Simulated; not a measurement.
Crystal: NbRh.

```
CELL_PARAMETERS angstrom
2.84200 0.00000 0.00000
0.00000 2.84200 0.00000
0.00000 0.00000 3.80900
ATOMIC_POSITIONS crystal
Rh 0.50000 0.50000 0.50000
Nb 0.00000 0.00000 0.00000
```

```yaml
Program: an electronic-structure code
Task: relaxation of cell and atoms
Functional: HF
Potentials_or_basis: built-in PAW
Cutoff: "420 eV (not typed: the program's choice for these potentials)"
k_mesh: 5 × 5 × 4
Occupations: fermi-dirac, width 0.05 eV
Spin: no spin polarisation
```

At the start: volume 15.38 Å³/atom.

Problem. How do energy, volume and symmetry change on relaxing?

Solution. It ends after 5 steps and the volume is 16.00 Å³/atom (+4.0 %); space group P4/mmm (No. 123, to 0.05 Å).

The path:
| step | energy change (eV) | largest force (eV/Å) | volume (Å³) |
| --- | --- | --- | --- |
| 1 | 0.0000 | 0.0000 | 30.77 |
| 2 | -0.0866 | 0.0000 | 32.15 |
| 3 | -0.0872 | 0.0000 | 32.01 |
| 4 | -0.0872 | 0.0000 | 32.01 |
| 5 | -0.0883 | 0.0000 | 32.01 |

Final structure:
```cif
data_structure
_symmetry_space_group_name_H-M 'P 1'
_symmetry_Int_Tables_number 1
_cell_length_a 2.8887
_cell_length_b 2.8887
_cell_length_c 3.8357
_cell_angle_alpha 90.000
_cell_angle_beta 90.000
_cell_angle_gamma 90.000
_cell_volume 32.01
loop_
_atom_site_label
_atom_site_type_symbol
_atom_site_fract_x
_atom_site_fract_y
_atom_site_fract_z
_atom_site_occupancy
Rh1 Rh 0.50000 0.50000 0.50000 1
Nb1 Nb 0.00000 0.00000 0.00000 1
```

Caveat: the k mesh is coarse (spacing up to 0.44 Å⁻¹), so the values aren't converged, least of all with exact exchange; the plane-wave basis is chosen anew once the cell has moved, so the energies of steps on either side of that aren't comparable; the PAW data sets come from PBE, with cores solved anew for the run's functional, which leaves a small shift of forces and pressure.

Run time: a run of the HF cell relaxation behind this (2 atoms in its input) needed 1.7 min (wall time) on 2 threads of Arm Neoverse V1, with a peak memory of 0.84 GiB. Command: `dft run input.yaml --threads 2 --pin off --max-ram 5632MiB --backend cpu --events-out ev --progress --plain --runs-dir out`. The host was shared, and the program was a development build.
